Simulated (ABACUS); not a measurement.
## GaAs: equation of state with MS2

GaAs:

```xyz
2
Lattice="0.0000 2.8268 2.8268 2.8268 0.0000 2.8268 2.8268 2.8268 0.0000" Properties=species:S:1:pos:R:3 pbc="T T T"
As    4.2403    4.2403    4.2403
Ga    0.0000    0.0000    0.0000
```

| Item | Value |
| --- | --- |
| Program | ABACUS 3.10.1 |
| Task | equation of state |
| Functional | MS2 |
| Potentials or basis | SG15 ONCV 1.2 PBE |
| Cutoff | 1320 eV |
| Density cutoff | 5279 eV |
| Basis | plane waves |
| k mesh | 5 × 5 × 5 |
| Occupations | fermi-dirac, width 0.05 eV |
| Spin | no spin polarisation |

- Equilibrium volume: 25.72 Å³/atom (rough: see the caveat)
- Bulk modulus: 46 GPa (rough)

Energy against volume, from the lowest point:
| volume (Å³/atom) | energy (meV/atom) |
| --- | --- |
| 21.234 | 146.05 |
| 22.138 | 77.11 |
| 23.041 | 29.86 |
| 23.945 | 0.00 |

All runs of the series together: 35 s on 4 threads of AMD EPYC 9R45 96-Core Processor (Zen 5), with other jobs on the host.

Caveat: the k mesh is coarse (spacing up to 0.38 Å⁻¹), so the values aren't converged; the minimum lies near or beyond the end of the volumes run; the potentials were made for another functional, which shifts forces and pressure.
